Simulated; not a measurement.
# Ta2O5 (P2/m): relaxation of cell and atoms with PBEsol+D4

Aim: the relaxation of cell and atoms of Ta2O5 with PBEsol+D4.

Program: an electronic-structure code. These are calculated values, not measurements. Logs are shortened: lines on timing, memory, paths and dates and some standing lists are left out, and cuts for length are marked.

### Step 1. The structure

Symmetry: P2/m, No. 10, monoclinic system. Conventional cell: a = 3.841 Å, b = 3.863 Å, c = 6.778 Å, α = 90.00°, β = 105.57°, γ = 90.00°. Around Ta (site symmetry m) lie 5 O at 1.90 to 2.00 Å. O (site symmetry 2/m) has 2 Ta at 1.90 Å as nearest neighbours. O (site symmetry m) is surrounded by 3 Ta at 1.98 to 2.21 Å. Around O (site symmetry m) lie 2 Ta at 1.93 Å.

The cell comes from a database or a generator and needn't be the stable form of this composition.

### Step 2. Relaxation of cell and atoms, PBEsol+D4

The input, input.yaml:

```yaml
crystal:
  lattice:
    - [3.8414080139, 0.0, 0.0]
    - [0.0, 3.86271575, 0.0]
    - [-1.8189421445, 0.0, 6.5289594201]
  atoms:
    - { symbol: Ta, position: [0.35046927, 0.0, 0.20868547] }
    - { symbol: Ta, position: [0.64953073, 0.0, 0.79131453] }
    - { symbol: O, position: [0.5, 0.0, 0.5] }
    - { symbol: O, position: [0.81023943, 0.0, 0.12937875] }
    - { symbol: O, position: [0.18976057, 0.0, 0.87062125] }
    - { symbol: O, position: [0.3378757, 0.5, 0.20167071] }
    - { symbol: O, position: [0.6621243, 0.5, 0.79832929] }
hamiltonian:
  xc: pbesol
  pseudopotentials: { kind: paw }
  dispersion: d4
kpoints:
  mp_grid: { grid: [7, 7, 4] }
scf:
  occupations: { method: fermi_dirac, width: 0.05 }
output:
  forces: true
  stress: true
  eigenvalues: true
relax:
  f_tol: 0.01
  max_steps: 40
  cell: { stress_tol: 0.05 }
```

Potentials or basis: built-in PAW.

Command:

```console
$ dft run input.yaml --threads 4 --pin off --max-ram 11264MiB --backend cpu --events-out ev --progress --plain --runs-dir out
```

The program printed:

```text
Warning: RAYON_NUM_THREADS=4 ignored (pool sized by the plan → 4); use --threads N
Engine: dft, x86_64-unknown-linux-gnu
Pseudopotentials: kind: paw
Pseudopotential: Ta, paw, valence charge 13, recommended cutoff 420 eV (normal), Ta.paw
Pseudopotential: O, paw, valence charge 6, recommended cutoff 420 eV (normal), O.paw
Functional definition: PBEsol
  exchange = pbesol_x
  correlation = pbesol_c
Crystal: 7 atoms, lattice volume = 96.878 Å³
Basis set: ecut = 420 eV, 1913 PW (Γ), exchange–correlation on 54×54×96 points (8 copies of the dense FFT grid, shifted against one another)
Bands: 35, of which v1, the nominal top of the filled ones, is band 28 counted from 1 (27 counted from 0)
Symmetry: 4 space group operations
Space group: P2/m (ITA 10), of the structure as read, at distance tolerance 4.6e-5 Å
k-points: 60 of 196
Non-local potential: Ta, projectors of the file, l = 0: 3, l = 1: 2, l = 2: 2, l = 3: 1
Non-local potential: O, projectors of the file, l = 0: 2, l = 1: 2, l = 2: 1
PAW form: soft (Blöchl's): semilocal exchange-correlation on the pseudo side does not see the compensation charge
PAW frozen core: Ta, regenerated for the run's functional, and the local potential with it (the file was generated under x = pbe(κ = 0.804, μ = 0.2195149727645171), c = pbe(β = 0.06672455060314922))
PAW frozen core: O, regenerated for the run's functional, and the local potential with it (the file was generated under x = pbe(κ = 0.804, μ = 0.2195149727645171), c = pbe(β = 0.06672455060314922))
PAW one-centre angular grid: Ta, 590 points (default); XC on 64 Gauss nodes
PAW one-centre angular grid: O, 110 points (default); XC on 64 Gauss nodes
Initial density: superposition of atomic densities (neutral atoms: chi_scale 0, normalization atom), corrected by the library's trained network
Initial wavefunctions: pseudopotential atomic-orbital guess
Functional: x = pbesol(κ = 0.804, μ = 0.12345679012345678), c = pbesol(β = 0.046)
SCF iter   1: F=—  HF=-22425.227952 eV  |F-HF|=—  |Δ(HF+E_count)|=         —  Δρ=1.76e-2  dr2=2.57e-1  ethr=1.77e-3  ⟨swp⟩=5.9  Hψ=8799  notcnv=0  defer=2
preconditioner: auto → Resta (q_TF=auto, 2.490 Å⁻¹)  ε∞=5.5  [insulator: Δε(μ)=1.980 eV  Ē_g=11.243 eV  σ=0.050 eV  W_gap=1.00  n_scr=26 (ndim 8)  ℏωp=23.9 eV  f_vac=0.158  D(μ)=0.00/eV (n_scr^D=0)  ε∞_Penn≈5.5]
SCF iter   2: F=—  HF=-22425.172347 eV  |F-HF|=—  |Δ(HF+E_count)|=   5.56e-2  Δρ=4.74e-3  dr2=1.58e-2  ethr=4.59e-4  ⟨swp⟩=2.0  Hψ=3839  notcnv=0  defer=80
SCF iter   3: F=—  HF=-22425.169326 eV  |F-HF|=—  |Δ(HF+E_count)|=   3.02e-3  Δρ=1.42e-3  dr2=1.38e-3  ethr=2.83e-5  ⟨swp⟩=2.0  Hψ=3188  notcnv=0  defer=80
SCF iter   4: F=—  HF=-22425.169535 eV  |F-HF|=—  |Δ(HF+E_count)|=   2.10e-4  Δρ=7.27e-4  dr2=4.47e-4  ethr=2.46e-6  ⟨swp⟩=2.1  Hψ=3570  notcnv=0  defer=80
SCF iter   5: F=—  HF=-22425.169466 eV  |F-HF|=—  |Δ(HF+E_count)|=   6.94e-5  Δρ=1.49e-4  dr2=2.14e-5  ethr=7.99e-7  ⟨swp⟩=2.0  Hψ=3186  notcnv=0  defer=80
SCF iter   6: F=—  HF=-22425.169020 eV  |F-HF|=—  |Δ(HF+E_count)|=   4.46e-4  Δρ=6.14e-5  dr2=4.55e-6  ethr=3.82e-8  ⟨swp⟩=2.4  Hψ=3458  notcnv=0  defer=80
SCF iter   7: F=—  HF=-22425.169021 eV  |F-HF|=—  |Δ(HF+E_count)|=   1.00e-6  Δρ=3.11e-5  dr2=1.27e-6  ethr=8.13e-9  ⟨swp⟩=2.0  Hψ=3023  notcnv=0  defer=80
SCF iter   8: F=—  HF=-22425.169022 eV  |F-HF|=—  |Δ(HF+E_count)|=   8.54e-7  Δρ=2.11e-5  dr2=4.19e-7  ethr=2.26e-9  ⟨swp⟩=2.0  Hψ=3121  notcnv=0  defer=80
SCF iter   9: F=-22425.169022 eV  HF=-22425.169022 eV  |F-HF|=6.96e-8  |Δ(HF+E_count)|=   2.29e-7  Δρ=4.09e-6  dr2=2.49e-8  ethr=1.79e-10  ⟨swp⟩=8.2  Hψ=9087  notcnv=0
SCF 1 converged in 9 iterations: F = -22425.169022 eV  dr2 = 2.49e-8
relax step   1: F+E_penalty+E_count = -22425.16902195 eV  Δ(F+E_penalty+E_count) = +0.000e0 eV  max|allowed force component| = 9.513e-2 eV/Å  Δτ_max = 0.0000 Å  P = -2.289 GPa  Ω = 96.878 Å³  (9 SCF iters, dr2 threshold 1.00e-7 eV, accepted)
Crystal: 7 atoms, lattice volume = 95.765 Å³
Basis set: ecut = 420 eV, 1875 PW (Γ), exchange–correlation on 54×54×96 points (8 copies of the dense FFT grid, shifted against one another)
Initial density: handed on by an earlier stage of this run
Initial wavefunctions: those handed on with the density
iter 1 solved again at ethr=7.74e-6 eV; its pass at ethr=3.10e-3 eV (dr2=4.33e-3 eV) is discarded
[... 55 lines left out ...]
SCF 6 converged in 7 iterations: F = -22425.177796 eV  dr2 = 5.63e-9
relax step   6: F+E_penalty+E_count = -22425.17779558 eV  Δ(F+E_penalty+E_count) = -2.536e-4 eV  max|allowed force component| = 4.183e-2 eV/Å  Δτ_max = 0.0079 Å  P = +0.068 GPa  Ω = 95.876 Å³  energy of the carried Pulay correction = +2.618e-4 eV  (7 SCF iters, dr2 threshold 4.17e-8 eV, rejected (line search))
Crystal: 7 atoms, lattice volume = 95.904 Å³
iter 1 solved again at ethr=1.29e-7 eV; its pass at ethr=3.10e-3 eV (dr2=7.22e-5 eV) is discarded
SCF iter   1: F=—  HF=-22425.178210 eV  |F-HF|=—  |Δ(HF+E_count)|=         —  Δρ=4.14e-4  dr2=7.60e-5  ethr=1.29e-7  ⟨swp⟩=2.9  Hψ=11155  notcnv=0
preconditioner: auto → Resta (q_TF=auto, 2.494 Å⁻¹)  ε∞=5.4  [insulator: Δε(μ)=2.229 eV  Ē_g=11.470 eV  σ=0.050 eV  W_gap=1.00  n_scr=26 (ndim 8)  ℏωp=24.0 eV  f_vac=0.155  D(μ)=0.00/eV (n_scr^D=0)  ε∞_Penn≈5.4]
SCF iter   2: F=—  HF=-22425.177749 eV  |F-HF|=—  |Δ(HF+E_count)|=   4.61e-4  Δρ=2.19e-4  dr2=2.43e-5  ethr=1.29e-7  ⟨swp⟩=2.6  Hψ=3610  notcnv=0
SCF iter   3: F=—  HF=-22425.177749 eV  |F-HF|=—  |Δ(HF+E_count)|=   2.42e-7  Δρ=1.07e-4  dr2=8.59e-6  ethr=4.34e-8  ⟨swp⟩=2.0  Hψ=3017  notcnv=0
SCF iter   4: F=—  HF=-22425.177745 eV  |F-HF|=—  |Δ(HF+E_count)|=   4.22e-6  Δρ=1.60e-5  dr2=3.48e-7  ethr=1.53e-8  ⟨swp⟩=2.0  Hψ=3142  notcnv=0
SCF iter   5: F=—  HF=-22425.177744 eV  |F-HF|=—  |Δ(HF+E_count)|=   1.19e-6  Δρ=5.48e-6  dr2=3.81e-8  ethr=6.21e-10  ⟨swp⟩=2.5  Hψ=3318  notcnv=0
SCF iter   6: F=—  HF=-22425.177744 eV  |F-HF|=—  |Δ(HF+E_count)|=   2.44e-8  Δρ=4.42e-6  dr2=1.93e-8  ethr=6.81e-11  ⟨swp⟩=2.0  Hψ=3145  notcnv=0
SCF iter   7: F=—  HF=-22425.177744 eV  |F-HF|=—  |Δ(HF+E_count)|=   2.03e-9  Δρ=1.27e-6  dr2=1.86e-9  ethr=3.44e-11  ⟨swp⟩=2.0  Hψ=3141  notcnv=0
SCF iter   8: F=—  HF=-22425.177744 eV  |F-HF|=—  |Δ(HF+E_count)|=   3.08e-9  Δρ=6.47e-7  dr2=4.15e-10  ethr=3.32e-12  ⟨swp⟩=2.0  Hψ=3127  notcnv=0
SCF iter   9: F=—  HF=-22425.177744 eV  |F-HF|=—  |Δ(HF+E_count)|=  4.98e-10  Δρ=3.24e-7  dr2=1.02e-10  ethr=1.00e-12  ⟨swp⟩=2.0  Hψ=3272  notcnv=0
SCF iter  10: F=-22425.177744 eV  HF=-22425.177744 eV  |F-HF|=2.18e-11  |Δ(HF+E_count)|=  1.46e-10  Δρ=7.05e-8  dr2=6.45e-12  ethr=1.00e-12  ⟨swp⟩=5.0  Hψ=7081  notcnv=0
SCF 7 converged in 10 iterations: F = -22425.177744 eV  dr2 = 6.45e-12
relax step   7: F+E_penalty+E_count = -22425.17774366 eV  Δ(F+E_penalty+E_count) = -2.017e-4 eV  max|allowed force component| = 4.008e-3 eV/Å  Δτ_max = 0.0039 Å  P = +0.012 GPa  Ω = 95.904 Å³  energy of the carried Pulay correction = +1.497e-4 eV  (10 SCF iters, accepted)
iter 1 solved again at ethr=2.99e-8 eV; its pass at ethr=3.10e-3 eV (dr2=1.67e-5 eV) is discarded
SCF iter   1: F=—  HF=-22425.178034 eV  |F-HF|=—  |Δ(HF+E_count)|=         —  Δρ=3.46e-5  dr2=5.79e-8  ethr=2.99e-8  ⟨swp⟩=4.1  Hψ=15506  notcnv=0
SCF iter   2: F=—  HF=-22425.177607 eV  |F-HF|=—  |Δ(HF+E_count)|=   4.27e-4  Δρ=1.79e-5  dr2=3.03e-8  ethr=1.03e-10  ⟨swp⟩=3.2  Hψ=4879  notcnv=0
SCF iter   3: F=—  HF=-22425.177612 eV  |F-HF|=—  |Δ(HF+E_count)|=   5.31e-6  Δρ=1.04e-5  dr2=3.74e-9  ethr=5.41e-11  ⟨swp⟩=2.0  Hψ=3057  notcnv=0
SCF iter   4: F=—  HF=-22425.177615 eV  |F-HF|=—  |Δ(HF+E_count)|=   2.87e-6  Δρ=2.20e-6  dr2=2.23e-10  ethr=6.68e-12  ⟨swp⟩=2.0  Hψ=3044  notcnv=0
SCF iter   5: F=-22425.177615 eV  HF=-22425.177615 eV  |F-HF|=1.09e-11  |Δ(HF+E_count)|=   1.33e-7  Δρ=2.57e-7  dr2=4.58e-11  ethr=1.00e-12  ⟨swp⟩=6.0  Hψ=8522  notcnv=0
SCF 8 converged in 5 iterations: F = -22425.177615 eV  dr2 = 4.58e-11
relax step   8: F+E_penalty+E_count = -22425.17761519 eV  Δ(F+E_penalty+E_count) = +1.285e-4 eV  max|allowed force component| = 4.006e-3 eV/Å  Δτ_max = 0.0000 Å  P = +0.010 GPa  Ω = 95.904 Å³  stress off target by 2.86e-2 GPa  SCF on the basis re-selected at this cell (its energy is not comparable with the rows above)  (5 SCF iters)
basis re-selected at this cell: Δ(F+E_penalty+E_count) = +1.285e-4 eV, ΔP = -0.001 GPa vs the last step (what re-selecting the basis moved, of the pressure what is left beyond the Pulay correction that the steps carried, after the strain that the cell walked since its last selection, with what the two solves' SCF thresholds leave and, on support functions, any second-order correction that the steps lacked; it is no measure of the basis error at this ecutwfc). This SCF's stress stands 2.86e-2 GPa from its target on what of the cell is left free (relax.cell.stress_tol is 5.00e-2 GPa) and its largest allowed force component is 4.01e-3 eV/Å (relax.f_tol is 1.00e-2 eV/Å): within both
SCF converged after 5 iterations
Free energy (F): -22425.177615 eV
Harris-Foulkes:  -22425.177615 eV  (|F-HF|=1.09e-11)
Internal energy: -22425.177615 eV  (E = F + TS)
E sigma→0 (E₀):  -22425.177615 eV
Fermi energy:    8.186062 eV
--- Per-component energies (eV) ---
  E_band       = -546.264137
  E_kinetic    = 1599.385439
  E_local      = -4414.443211  (includes V_loc(G=0)·N_el)
  E_nonlocal   = 276.073318
  E_hartree    = 1636.429826
  E_xc         = -794.337834
  E_vxc        = -869.741505  (∫ρ·V_xc dr)
  E_paw        = -17308.205859  (= ΣΔE_a)
  E_vpaw       = -410.410203  (= ΣTr[D̂ρ^β])
  E_aug_tail   = 0.012350  (compensation charges beyond the density's cutoff)
  E_ewald      = -3420.080266
  E_disp       = -0.615111  (pairwise vdW)
  E_core_change = 0.603732  (= ΣΔE_core)
  E_smearing   = -0.000000  (= −TS)
  E_closure    = 0.000000  (closes the sum)
  Σ components = -22425.177615   (vs F -22425.177615, Δ=0.00e0)
--- Forces (eV/Å), atoms counted from 1 ---
  atom   1  Ta     0.00159771    -0.00000000     0.00400634
  atom   2  Ta    -0.00159771     0.00000000    -0.00400634
  atom   3  O      0.00000000     0.00000000    -0.00000000
  atom   4  O      0.00328765    -0.00000000    -0.00310316
  atom   5  O     -0.00328765     0.00000000     0.00310316
  atom   6  O      0.00209218     0.00000000    -0.00088468
  atom   7  O     -0.00209218    -0.00000000     0.00088468
  max |Σ_I F_I| component: 8.67e-19 eV/Å
--- Stress (GPa, compression-positive) ---
        0.024925       0.000000      -0.011745
        0.000000       0.014486      -0.000000
       -0.011745      -0.000000      -0.008486
  P = ⅓ Tr σ = 0.0103 GPa (0.103 kbar)
--- Band table (eV; the first three rows and the last of 60) ---
  k-point 0: bands = ["-60.5564", "-60.5472", "-27.3907", "-27.2015", "-27.1360", "-27.1271", "-27.0178", "-26.9952", "-11.3725", "-10.5653", "-9.8831", "-9.8061", "-9.7823", "1.9783", "2.0112", "2.0749", "3.7531", "3.8970", "4.5011", "4.6527", "4.9756", "5.3120", "5.5666", "6.0160", "6.1848", "6.2766", "6.4874", "6.5112", "9.2997", "9.7281", "9.9109", "11.4134", "11.4990", "12.4067", "13.0024"]
  k-point 1: bands = ["-60.5562", "-60.5474", "-27.3592", "-27.2033", "-27.1606", "-27.1341", "-27.0162", "-26.9969", "-11.2886", "-10.5706", "-9.9813", "-9.8684", "-9.7051", "1.2790", "1.9736", "2.9332", "3.8176", "4.1421", "4.4297", "4.4475", "4.8760", "5.3536", "5.6846", "6.0818", "6.1681", "6.1861", "6.4273", "6.4314", "9.2799", "9.7511", "9.8816", "11.3462", "11.6214", "12.8667", "12.9256"]
  k-point 2: bands = ["-60.5560", "-60.5476", "-27.3093", "-27.2125", "-27.2049", "-27.1324", "-27.0142", "-26.9989", "-11.1901", "-10.5787", "-10.1010", "-9.8653", "-9.6838", "1.0237", "1.8865", "3.5240", "3.9011", "4.1502", "4.3413", "4.5640", "4.5881", "5.3967", "5.8561", "5.9996", "6.1904", "6.2064", "6.3086", "6.3463", "9.2617", "9.7724", "9.8576", "11.2735", "11.7381", "12.8552", "12.9455"]
  k-point 59: bands = ["-60.5514", "-60.5491", "-27.3829", "-27.3346", "-27.2009", "-27.1387", "-27.1247", "-27.1161", "-10.3453", "-9.8256", "-9.5628", "-8.4275", "-8.3810", "0.8825", "1.5606", "1.6198", "1.7604", "2.0088", "2.1267", "2.2932", "2.6915", "3.2303", "4.4436", "4.6370", "4.7732", "6.3310", "6.9260", "7.0329", "10.3892", "12.0776", "12.6252", "13.0419", "13.5029", "13.7569", "14.5988"]
--- Relaxed structure (6 steps of the walk, 5 accepted, 2 SCFs on fresh bases) ---
  F+E_penalty+E_count = -22425.17761519 eV   max|allowed force component| = 4.006e-3 eV/Å   (the final SCF, on the basis selected at the relaxed cell)
  cell:  # Å, volume = 95.9038 Å³
    - [3.831430178299199, -4.764299799428744e-18, -0.021456498801388574]
    - [-4.790726683128724e-18, 3.8543373303574917, -4.5400038366792765e-18]
    - [-1.8506855843650878, -5.417806409921252e-18, 6.504559789171113]
  atoms:
    - { symbol: Ta, position: [0.353035000295916, -2.937308310529619e-19, 0.20790283711979085] }
    - { symbol: Ta, position: [0.6469649997040842, 2.9373083105296146e-19, 0.7920971628802091] }
    - { symbol: O, position: [0.5000000000000001, -5.7777898331617076e-34, 0.5] }
    - { symbol: O, position: [0.8136183349325258, 1.4054477880892625e-19, 0.12975322538157052] }
    - { symbol: O, position: [0.18638166506747436, -1.4054477880892702e-19, 0.8702467746184295] }
    - { symbol: O, position: [0.3465578558877914, 0.5000000000000001, 0.20087223759724765] }
    - { symbol: O, position: [0.6534421441122087, 0.5000000000000001, 0.7991277624027524] }
```

Wall time 23 s (4 threads of Intel Xeon Platinum 8259CL at 2.50GHz (Skylake/Cascade Lake), shared host); peak memory 0.55 GiB.

What came out:

```
Free energy                            : -22425.1776 eV
Relaxed volume                         : 13.70 Å³/atom
Relaxed cell                           : a = 3.831 Å, b = 3.854 Å, c = 6.763 Å, α = 90.00°, β = 106.20°, γ = 90.00°
Space group after relaxing (to 0.05 Å) : Cmmm (No. 65)
Energy gained by relaxing              : 1.2 meV/atom
Ionic steps                            : 7
Pressure after relaxing                : 0.0 GPa
Largest force after relaxing           : 0.005 eV/Å
Band gap on the k mesh                 : 2.23 eV, indirect (least direct gap 2.79 eV)
```

Forces in eV/Å, atoms in the order of the input:
```
Ta   0.002  0.000  0.004
Ta  -0.002  0.000 -0.004
O    0.000  0.000  0.000
O    0.003  0.000 -0.003
O   -0.003  0.000  0.003
O    0.002  0.000 -0.001
O   -0.002  0.000  0.001
```

The path:
```tsv
step	energy change (eV)	largest force (eV/Å)	volume (Å³)
1	0.0000	0.0994	96.88
2	-0.0121	0.0208	95.77
3	-0.0118	0.0207	95.91
4	-0.0121	0.0031	95.94
5	-0.0085	0.0031	95.94
6	-0.0087	0.0045	95.90
7	-0.0086	0.0045	95.90
```

Final structure:
```cif
data_structure
_symmetry_space_group_name_H-M 'P 1'
_symmetry_Int_Tables_number 1
_cell_length_a 3.8315
_cell_length_b 3.8543
_cell_length_c 6.7627
_cell_angle_alpha 90.000
_cell_angle_beta 106.203
_cell_angle_gamma 90.000
_cell_volume 95.90
loop_
_atom_site_label
_atom_site_type_symbol
_atom_site_fract_x
_atom_site_fract_y
_atom_site_fract_z
_atom_site_occupancy
Ta1 Ta 0.35304 0.00000 0.20790 1
Ta2 Ta 0.64696 0.00000 0.79210 1
O1 O 0.50000 0.00000 0.50000 1
O2 O 0.81362 0.00000 0.12975 1
O3 O 0.18638 0.00000 0.87025 1
O4 O 0.34656 0.50000 0.20087 1
O5 O 0.65344 0.50000 0.79913 1
```

Caveat: odd divisions of the mesh miss points on the zone boundary, where band edges often lie, so the gap on the mesh can be too wide; the plane-wave basis is chosen anew once the cell has moved, so the energies of steps on either side of that aren't comparable; the pressure holds a Pulay correction of +0.7 GPa for the finite cutoff; spin-orbit coupling is left out, which moves the levels of the heavy elements; the PAW data sets come from PBE, with cores solved anew for the run's functional, which leaves a small shift of forces and pressure.
